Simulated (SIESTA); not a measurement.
SiO2:

```xyz
9
Lattice="5.0611 0.0000 0.0000 -2.5305 4.3830 0.0000 0.0000 0.0000 5.5405" Properties=species:S:1:pos:R:3 pbc="T T T"
Si    2.5305    0.0000    0.0000
Si    1.2653    2.1915    1.8468
Si   -1.2653    2.1915    3.6937
O     1.5838    0.9144    0.9234
O     3.4773    0.9144    4.6171
O     0.0000    1.8288    2.7703
O     0.9467    3.4686    0.9234
O    -0.9467    3.4686    4.6171
O     2.5305    2.5542    2.7703
```

The cell comes from a database or a generator and needn't be the stable form of this composition.

Base run:

```yaml
Program: SIESTA 5.4.2
Functional: LDA
Potentials_or_basis: PseudoDojo 0.4 standard (LDA files)
Basis: DZP (energy shift 0.003 Ry)
Grid_cutoff: 800 Ry
Energy_shift: 0.003 Ry
k_mesh: 6 × 6 × 5
Occupations: fermi-dirac, width 0.05 eV
Spin: no spin polarisation
```

Its results: band gap on the k mesh 5.69 eV, indirect (least direct gap 5.90 eV); pressure -0.4 GPa; largest force 0.271 eV/Å.

Task: The run is repeated on the same cell with these changes: functional from LDA to PBEsol; potentials or basis from PseudoDojo 0.4 standard (LDA files) to PseudoDojo 0.4 standard (PBEsol files). What comes out?

Result: Band gap on the k mesh 5.78 eV, indirect (least direct gap 5.99 eV); pressure 4.5 GPa; largest force 0.498 eV/Å.

Caveats: the basis of atomic orbitals isn't converged, which shifts pressures, moduli and gaps.

Wall times with 9 atoms in the input: LDA band structure, 5.1 min; PBEsol band structure, 5.5 min. They ran on one thread of Intel Xeon at 2.5 GHz (Skylake/Cascade Lake). Launch command of the longer: `siesta SiO2.fdf > SiO2.out 2>&1`. The times give a sense of scale, and aren't a controlled comparison. The hosts were shared, so the times are rough.
